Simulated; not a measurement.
A run of the program is set up as follows.

File input.yaml:

```yaml
crystal:
  lattice:
    - [2.9003720726, 0.0, 0.0]
    - [-1.4501860363, 2.5117958953, 0.0]
    - [0.0, 0.0, 5.166274]
  atoms:
    - { symbol: Ta, position: [0.3333333333, 0.6666666667, 0.25] }
    - { symbol: Ta, position: [0.6666666667, 0.3333333333, 0.75] }
hamiltonian:
  xc: rpbe
  pseudopotentials: { kind: paw }
  dispersion: d3bj
kpoints:
  mp_grid: { grid: [11, 11, 5] }
scf:
  occupations: { method: fermi_dirac, width: 0.05 }
output:
  forces: true
  stress: true
  eigenvalues: true
relax:
  f_tol: 0.01
  max_steps: 40
  cell: { stress_tol: 0.05 }
```

Potentials or basis: built-in PAW.

Run with:

```sh
$ dft run input.yaml --threads 2 --pin off --max-ram 5632MiB --backend cpu --events-out ev --progress --plain --runs-dir out
```

Problem. What does it give for the space group after relaxing (to 0.05 Å)?

Solution. P6_3/mmc (No. 194).

Problem. What does it give for the relaxed volume?

Solution. 15.51 Å³/atom.

Problem. Estimate the relaxed cell.

Solution. a = 2.740 Å, b = 2.740 Å, c = 4.771 Å, α = 90.00°, β = 90.00°, γ = 120.00°.

Problem. Predict the band gap on the k mesh.

Solution. None (metal or under the smearing width).

Step by step:
```tsv
step	energy change (eV)	largest force (eV/Å)	volume (Å³)
1	0.0000	0.0000	37.64
2	-0.8356	0.0000	32.83
3	-0.9170	0.0000	30.55
4	-0.9230	0.0000	31.05
5	-0.9231	0.0000	31.02
6	-0.9217	0.0000	31.02
7	-0.9217	0.0000	31.01
8	-0.9217	0.0000	31.01
```

Caveat: the volume moved by over 15 %; the plane-wave basis is chosen anew once the cell has moved, so the energies of steps on either side of that aren't comparable; pairwise dispersion overbinds metals, which lowers pressure and volume; the PAW data sets come from PBE, with cores solved anew for the run's functional, which leaves a small shift of forces and pressure. Spin-orbit coupling is left out, which matters for the levels of Ta.

Timing: the RPBE+D3(BJ) cell relaxation behind this (2 atoms in its input) took 17 s of wall time on 2 threads of Intel Xeon at 2.5 GHz (Skylake/Cascade Lake), with a peak memory of 0.35 GiB. The host was shared, and the program was a development build.
